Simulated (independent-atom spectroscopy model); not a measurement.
# Ion backscattering of K₂SnAs₂S₆

Material: K₂SnAs₂S₆, density 3.181 g/cm³ (from a cell in the Crystallography Open Database). Calculated for a thin film: kinematic factor at the mean atomic weight, Rutherford cross section in the laboratory frame with L'Ecuyer screening, area = atoms × cross section. Energy loss, isotope splitting and nuclear resonances are left out, resolution is ideal, and atoms about as light as the ion give no peak.

Conditions: 3 MeV ⁷Li ions, scattering angle 165°.

```csv
energy (keV),assignment,relative intensity,kinematic factor,cross section (b/sr)
1251,S,56.7,0.4169,0.312
1470,K,27.5,0.4900,0.453
2074,As,86.6,0.6912,1.43
2377,Sn,100.0,0.7924,3.30
```

Problem. How do the shares of the listed intensity compare with the atomic fractions?

Solution. Sn: 36.9 % of the intensity, 9.1 % of the atoms; As: 32.0 % of the intensity, 18.2 % of the atoms; S: 20.9 % of the intensity, 54.5 % of the atoms; K: 10.1 % of the intensity, 18.2 % of the atoms. The Rutherford cross section grows roughly as Z².
